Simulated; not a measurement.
LuN:

```
Lu N
1.0
     0.00000    2.38300    2.38300
     2.38300    0.00000    2.38300
     2.38300    2.38300    0.00000
Lu N
1 1
Direct
  0.00000 0.00000 0.00000
  0.50000 0.50000 0.50000
```

* Program: an electronic-structure code
* Task: relaxation of cell and atoms
* Functional: BLYP
* Dispersion: D3(BJ)
* Potentials or basis: built-in PAW
* Cutoff: 420 eV (not typed: the program's choice for these potentials)
* k mesh: 10 × 10 × 10
* Occupations: fermi-dirac, width 0.05 eV
* Spin: no spin polarisation

At the start: volume 13.53 Å³/atom.

Problem. Where does the relaxation end?

Solution. It ends after 7 steps and the volume is 13.20 Å³/atom (-2.5 %); space group Fm-3m (No. 225, to 0.05 Å).

The path:
```csv
step,energy change (eV),largest force (eV/Å),volume (Å³)
1,0.0000,0.0000,27.06
2,-0.0075,0.0000,25.95
3,-0.0107,0.0000,26.42
4,-0.0108,0.0000,26.41
5,-0.0092,0.0000,26.41
6,-0.0092,0.0000,26.39
7,-0.0092,0.0000,26.39
```

Final structure:
```
CELL_PARAMETERS angstrom
0.00000 2.36318 2.36318
2.36318 0.00000 2.36318
2.36318 2.36318 0.00000
ATOMIC_POSITIONS crystal
Lu 0.00000 0.00000 0.00000
N 0.50000 0.50000 0.50000
```

Caveat: the plane-wave basis is chosen anew once the cell has moved, so the energies of steps on either side of that aren't comparable; the pressure holds a Pulay correction of +0.4 GPa for the finite cutoff; pairwise dispersion overbinds metals, which lowers pressure and volume; the PAW data sets come from PBE, with cores solved anew for the run's functional, which leaves a small shift of forces and pressure.

The BLYP+D3(BJ) cell relaxation behind this (2 atoms in its input) took 8.9 s (wall time) on 2 threads of Arm Neoverse V1, with a peak memory of 0.32 GiB. Launch command: `dft run input.yaml --threads 2 --pin off --max-ram 5632MiB --backend cpu --events-out ev --progress --plain --runs-dir out`. The host was shared, and the program was a development build.
